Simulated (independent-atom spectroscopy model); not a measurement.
## Simulated characterisation of YP

Density 4.387 g/cm³ (from a cell in the Crystallography Open Database); formula mass 120 g/mol; mass fractions Y 74.2 %, P 25.8 %.

**Ion backscattering.** Simulated ion backscattering from a thin film (Rutherford cross sections with L'Ecuyer screening, mean atomic weights, no energy loss or resonances); ideal resolution, and atoms about as light as the ion give no peak.

Conditions: 2 MeV ⁴He ions, scattering angle 170°.

```
energy (keV)  assignment  relative intensity  kinematic factor  cross section (b/sr)
        1194           P                14.4            0.5970                 0.286
        1672           Y               100.0            0.8362                  1.98
```

**Neutron scattering length density.** Computed from tabulated neutron scattering lengths and cross sections; absorption goes as the wavelength, and magnetic scattering is left out.

Wavelength 1.798 Å.

* Scattering length density: 2.84 × 10⁻⁶ Å⁻²
* Critical q: 0.0119 Å⁻¹
* Absorption coefficient: 0.0320 cm⁻¹
* Incoherent coefficient: 0.00342 cm⁻¹
* N × coherent cross section (no crystal structure): 0.239 cm⁻¹
* 1/e length, absorption and incoherent: 282 mm
* X-ray scattering length density at Cu Kα (rₑNΣf₁, Henke): 33.6 × 10⁻⁶ Å⁻²
